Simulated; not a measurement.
**EuZn2As2: relaxation of cell and atoms with PBE+D4**

Crystal: EuZn2As2.

```xyz
5
Lattice="4.2070 0.0000 0.0000 -2.1035 3.6434 0.0000 0.0000 0.0000 7.0876" Properties=species:S:1:pos:R:3 pbc="T T T"
Eu    0.0000    0.0000    0.0000
As    0.0000    2.4289    1.8920
As    2.1035    1.2145    5.1956
Zn    0.0000    2.4289    4.4829
Zn    2.1035    1.2145    2.6047
```

The cell is a database's computed one.

| Quantity | Value |
| --- | --- |
| Program | unnamed code |
| Task | relaxation of cell and atoms |
| Functional | PBE |
| Dispersion | D4 |
| Potentials or basis | built-in PAW |
| Cutoff | 420 eV (not typed: the program's choice for these potentials) |
| k mesh | 7 × 7 × 4 |
| Occupations | fermi-dirac, width 0.05 eV |
| Spin | collinear spin, ferromagnetic start |
| Starting moments | [7.0, 0.0, 0.0, 0.0, 0.0] μB |

```json
{"Relaxed volume": "21.14 Å³/atom", "Relaxed cell": "a = 4.199 Å, b = 4.199 Å, c = 6.923 Å, α = 90.00°, β = 90.00°, γ = 120.00°", "Space group after relaxing (to 0.05 Å)": "P-3m1 (No. 164)", "Energy gained by relaxing": "4.8 meV/atom", "Ionic steps": "5", "Pressure after relaxing": "0.0 GPa", "Largest force after relaxing": "0.003 eV/Å", "Net moment": "6.96 μB per cell", "Absolute moment": "7.11 μB per cell", "Site moments": "Eu +6.74; As -0.02; Zn +0.00 μB"}
```

Forces on the atoms (eV/Å):
```
Eu   0.000  0.000  0.000
As   0.000  0.000  0.001
As   0.000  0.000 -0.001
Zn   0.000  0.000  0.003
Zn   0.000  0.000 -0.003
```

Step by step:
```csv
step,energy change (eV),largest force (eV/Å),volume (Å³)
1,0.0000,0.1608,108.64
2,-0.0216,0.1612,104.87
3,-0.0253,0.0064,105.74
4,-0.0254,0.0031,105.70
5,-0.0241,0.0033,105.70
```

Final structure:
```
Eu As Zn
1.0
     4.19863    0.00000    0.00000
    -2.09931    3.63612    0.00000
     0.00000    0.00000    6.92334
Eu As Zn
1 2 2
Direct
  0.00000 0.00000 0.00000
  0.33333 0.66667 0.26228
  0.66667 0.33333 0.73772
  0.33333 0.66667 0.63494
  0.66667 0.33333 0.36506
```

Run time: 17 s on 2 threads of AMD EPYC 9R45 96-Core Processor (Zen 5), on a shared host, peak memory 0.65 GiB.

Caveat: the plane-wave basis is chosen anew once the cell has moved, so the energies of steps on either side of that aren't comparable; a cell with one magnetic atom can't hold antiferromagnetic order, which such compounds often take; without U or exact exchange the f levels are misplaced, which can close gaps and shift moments and volumes. The state reached can hang on the start; a lower one may exist.
